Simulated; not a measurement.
## Ti₃PbO₇: Field gradients at the nuclei

The cell is a Materials Project structure (computed, not necessarily an observed phase).

```cif
data_Ti3PbO7
_symmetry_space_group_name_H-M 'P2_1/m'
_symmetry_Int_Tables_number 11
_cell_length_a 6.6095
_cell_length_b 3.8152
_cell_length_c 10.7613
_cell_angle_alpha 90.000
_cell_angle_beta 98.144
_cell_angle_gamma 90.000
loop_
_atom_site_label
_atom_site_type_symbol
_atom_site_symmetry_multiplicity
_atom_site_Wyckoff_symbol
_atom_site_fract_x
_atom_site_fract_y
_atom_site_fract_z
Ti1 Ti 2 e 0.5510 0.7500 0.8986
Ti3 Ti 2 e 0.6929 0.7500 0.5648
Ti5 Ti 2 e 0.2532 0.7500 0.6554
Pb Pb 2 e 0.0046 0.7500 0.1503
O9 O 2 e 0.4746 0.7500 0.0736
O11 O 2 e 0.7442 0.7500 0.3827
O13 O 2 e 0.3562 0.7500 0.4790
O15 O 2 e 0.8327 0.7500 0.9441
O17 O 2 e 0.9553 0.7500 0.6291
O19 O 2 e 0.5654 0.7500 0.7142
O21 O 2 e 0.2498 0.7500 0.8246
```

One atom of each set is listed.

All values are calculated (DFT, r2SCAN, plane waves and PAW (field gradients read without the response of the frozen cores, which leaves them typically 4 to 6 % off), scalar-relativistic, 500 eV cutoff, Γ-centred 4×6×2 k-points, Fermi–Dirac smearing 0.02 eV), not measured.

Conventions: |V_zz| ≥ |V_yy| ≥ |V_xx|, η = (V_xx − V_yy)/V_zz, C_Q = eQV_zz/h.

49Ti: I = 7/2, Q = 247.0 mb; ¹⁷O: I = 5/2, Q = -25.58 mb. Quadrupole moments are those of Pyykkö's year-2017 table.

```csv
site,atoms,first shell,V_zz (10²¹ V/m²),η,C_Q (MHz)
Ti1,2,6 O at 1.86–2.04 Å,3.49,0.96,20.8
Ti3,2,6 O at 1.77–2.29 Å,-1.86,0.65,-11.1
Ti5,2,6 O at 1.82–2.11 Å,2.71,0.53,16.2
Pb,2,5 O at 2.34–2.58 Å,13.90,0.98,–
O9,2,3 Ti at 1.94–2.02 Å; also 1 Pb at 3.33 Å,-3.26,0.33,2.02
O11,2,3 Ti at 1.95–2.03 Å; also 1 Pb at 3.23 Å,-2.99,0.78,1.85
O13,2,4 Ti at 1.98–2.29 Å,2.23,0.15,-1.38
O15,2,"1 Ti at 1.86 Å, 3 Pb at 2.34–2.48 Å",2.20,0.40,-1.36
O17,2,"2 Ti at 1.77–1.95 Å, angle 166°; also 2 Pb at 3.03 Å",1.11,0.33,-0.685
O19,2,3 Ti at 1.92–2.07 Å,1.38,0.34,-0.853
O21,2,"2 Ti at 1.82–2.04 Å, angle 104°; also 2 Pb at 2.58 Å",-1.91,0.16,1.18
```

At O9 V_zz stands upright on the plane through its three neighbours (within 4°). At O17 V_zz points along the line of its two bonds (within 5°). At O19 V_zz points along its shortest bond, to Ti (within 12°).

Pb has no stable isotope with a ground-state quadrupole moment in the table, so no C_Q is given.

Spin–orbit coupling is left out, which by the program's warning shifts gradients at and beside heavy atoms such as Pb by some per cent, and by up to a factor of two. Where η is near 1 the sign of V_zz means little.

The run took 62 s of wall time (62 s of CPU time) and 1.4 GiB at its peak, on 1 thread of Intel Xeon 6975P-C (Granite Rapids) (x86_64; 16 cores open to the job, memory cap 3.0 GiB, no GPU), a shared host with a load of 0.1 a core.
